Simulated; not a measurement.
**AlIr: one input, then a changed one**

The cell is the one relaxed in the Materials Project (mp-1885), not relaxed further here; entries there can be hypothetical. The listed cell was then made from it by scaling, straining or moving an atom.

First run: DFT, PBE, all-electron LAPW, scalar-relativistic.

Command: `dft run input.yaml --threads 1 --pin off --max-ram 2048MiB --backend cpu --events-out ev --progress --plain --runs-dir out` The run took 16 s on 1 thread of INTEL(R) XEON(R) PLATINUM 8581C CPU @ 2.30GHz (Emerald Rapids) (shared host).

```yaml
crystal:
  lattice:
    - [3.0339614065, 0.0, 0.0]
    - [0.0, 3.0339614065, 0.0]
    - [0.0, 0.0, 3.0339614065]
  atoms:
    - { symbol: Al, position: [0.0, 0.0, 0.0] }
    - { symbol: Ir, position: [0.5, 0.5, 0.5] }
kpoints:
  mp_grid: { grid: [14, 14, 14] }
scf:
  occupations: { method: fermi_dirac, width: 0.05 }
hamiltonian:
  xc: pbe
  pseudopotentials: { kind: all_electron, lapw: { basis_error: 0.0005 } }
output:
  forces: true
  stress: true
  eigenvalues: true
```

Result: converged; pressure -3.99 GPa; no gap on the k mesh; 10 SCF iterations.

No spin–orbit coupling, which matters for the heavy atoms here.

A second input differs as follows:

```diff
@@ -11,4 +11,6 @@
 scf:
   occupations: { method: fermi_dirac, width: 0.05 }
+  mixing: { algorithm: anderson, beta: 0.001, ndim: 1 }
+  max_iter: 80
 hamiltonian:
   xc: pbe
```

**Question.** Does the change harm the result?

**Answer.** Not here: the run converged; energy at zero smearing 0.0 meV/atom from the first run; pressure -3.99 GPa; no gap on the k mesh; 38 SCF iterations, so the odd setting did no harm in this case.
